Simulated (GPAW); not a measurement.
The system is CoPd3.

```
CELL_PARAMETERS angstrom
3.85037 0.00000 0.00000
0.00000 3.85037 0.00000
0.00000 0.00000 3.85037
ATOMIC_POSITIONS crystal
Pd 0.50000 0.50000 0.00000
Pd 0.50000 0.00000 0.50000
Pd 0.00000 0.50000 0.50000
Co 0.00000 0.00000 0.00000
```

The cell comes from a database or a generator and needn't be the stable form of this composition.

Base run:

- Program: GPAW 26.7.0
- Functional: PBEsol
- Potentials or basis: PAW data sets generated in the run's folder for this functional
- Cutoff: 600 eV
- Basis: pw
- k mesh: 6 × 6 × 6
- Occupations: fermi-dirac, width 0.05 eV
- Spin: collinear spin, ferromagnetic start
- Starting moments: [0.0, 0.0, 0.0, 2.0] μB

Its results: pressure -7.2 GPa; net moment 2.76 μB per cell; site moments Pd +0.28; Co +1.96 μB.

Task: After a change of settings the same cell gave: pressure -13.4 GPa; net moment 2.65 μB per cell; site moments Pd +0.26; Co +1.88 μB. Which change was it?
A. band points from 80 to 100; hubbard terms from none to Co d U = 2 eV
B. functional from PBEsol to LDA; potentials or basis from PAW data sets generated in the run's folder for this functional to the program's PAW data sets (release 1.2.1) made for this functional
C. k mesh from 6 × 6 × 6 to 7 × 7 × 7

Result: B.

Not every run made on this cell is shown here.

Wall-clock times with 4 atoms in the input: PBEsol single point, 2.1 min; LDA band structure, 5.2 min; PBEsol band structure, 5.4 min; PBEsol+U band structure (4 runs), 6.8 to 7.3 min each. They ran on one thread of Arm Neoverse V2. The times give a sense of scale, and aren't a controlled comparison. The hosts were shared with other jobs.
